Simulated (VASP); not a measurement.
Here is a VASP 6.6.1 calculation.

The input INCAR:

```
SYSTEM = GaAs
  ALGO = Fast
  EDIFF = 1E-6
  ENCUT = 520
  GGA = PE
  ISIF = 2
  ISMEAR = 0
  LASPH = .TRUE.
  LCHARG = .FALSE.
  LREAL = .FALSE.
  LWAVE = .FALSE.
  NBANDS = 26
  NELM = 60
  PREC = Accurate
  SIGMA = 0.022
```

The input KPOINTS:

```
k-points
0
G
  8 8 4
  0 0 0
```

Contents of POSCAR:

```
GaAs
1.0
    3.9935904432      0.0000000000      0.0000000000
   -1.9967952216      3.4585507761      0.0000000000
    0.0000000000      0.0000000000      6.5861091900
As Ga
2 2
Direct
    0.6666666667      0.3333333333      0.8740159000
    0.3333333333      0.6666666667      0.3740159000
    0.6666666667      0.3333333333      0.4999841000
    0.3333333333      0.6666666667      0.9999841000
```

Potentials or basis: VASP PAW PBE potentials, release 64 (As, Ga_d).

The run is started by

```console
$ cat potpaw_PBE.64/As/POTCAR potpaw_PBE.64/Ga_d/POTCAR > POTCAR
$ mpirun -np 1 vasp_std > vasp.out
```

Task: What does it give for the largest force?

Result: 0.015 eV/Å.

Task: What does it give for the band gap on the k mesh?

Result: 0.47 eV, direct.

Forces in eV/Å, atoms in the order of the input:
```
As   0.000  0.000 -0.015
As   0.000  0.000 -0.015
Ga   0.000  0.000  0.015
Ga   0.000  0.000  0.015
```

A k mesh can miss the band edges. Expect the measured gap to be larger: semilocal functionals such as PBE lack the derivative discontinuity.

The PBE single point behind this (4 atoms in its input) needed 84 s of wall time on one MPI rank of Intel Xeon Platinum 8259CL (Skylake/Cascade Lake). The host was shared with other jobs.
